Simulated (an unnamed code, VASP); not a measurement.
**ZrN: VASP beside the unnamed code**

```
Zr N
1.0
     3.16585    0.00000    0.00000
    -1.58293    2.74171    0.00000
     0.00000    0.00000    5.45332
Zr N
2 2
Cartesian
  1.5829 0.9139 4.0900
  0.0000 1.8278 1.3633
  0.0000 0.0000 2.7267
  0.0000 0.0000 0.0000
```

Change from the starting cell: volume scaled by 0.98.

Alike in both runs: task single point; functional PBE; k mesh 10 × 10 × 5; occupations fermi-dirac, width 0.05 eV; no spin polarisation.

```csv
,VASP,unnamed code
version,VASP 6.6.1,unnamed code
potentials or method,"VASP PAW PBE potentials, release 64 (Zr_sv, N)",unnamed-code PAW
plane-wave cutoff (eV),520,420
valence electrons in the cell,34,34
```

```csv
,VASP,unnamed code,unnamed code less VASP
gap on the k mesh at the Fermi level (eV),none,none,-
pressure (GPa),6.5,6.2,-0.28
largest component of the traceless stress (GPa),0.06,0.06,+0.006
```

A gap of «none» marks a metal or a gap that the smearing closes. With one functional, cell and mesh, what is left measures potentials, basis and numerics.

Caveats: the pressure holds a Pulay correction of +0.4 GPa for the finite cutoff (unnamed code).

Cost of the runs:

- unnamed code: 3.9 s of wall time on 2 threads of an Intel Xeon at 2.7 GHz, started by `dft run input.yaml --threads 2 --pin off --max-ram 5120MiB --backend cpu --events-out ev --progress --plain --runs-dir out`.

Each run was timed once on a host shared with other jobs, which can slow it. A time includes anything else that the run computed. The unnamed code was a development build.
